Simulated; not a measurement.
## Au: the effect of functional

The system is Au.

```
Au
1.0
    -1.63487    1.63487    1.63487
     1.63487   -1.63487    1.63487
     1.63487    1.63487   -1.63487
Au
1
Direct
  0.00000 0.00000 0.00000
```

This isn't the form of Au at room conditions, which is fcc.

The cell isn't the ideal one: volume scaled by 0.96.

Alike in all runs:

```yaml
Program: an electronic-structure code
Task: single point
Potentials_or_basis: all-electron LAPW, scalar-relativistic
Cutoff: 259 eV (chosen from the basis error)
Basis_error_allowed: 0.001 eV/atom
k_mesh: 11 × 11 × 11
Occupations: fermi-dirac, width 0.05 eV
Spin: no spin polarisation
```

Task: One run gave: pressure 1.6 GPa. Which functional did it use?
A. r2SCAN
B. PBEsol
C. LDA

Result: A.

```tsv
functional	pressure (GPa)
LDA	-8.0
PBEsol	-3.6
r2SCAN	1.6
```

Runs at the PBE level aren't shown here.

Wall time of the runs: LDA single point, 5.4 s; PBEsol single point, 6.5 s; r2SCAN single point, 9.7 s. They ran on one thread of Arm Neoverse V2. This isn't a like-for-like benchmark. The hosts were shared, and the program was a development build.
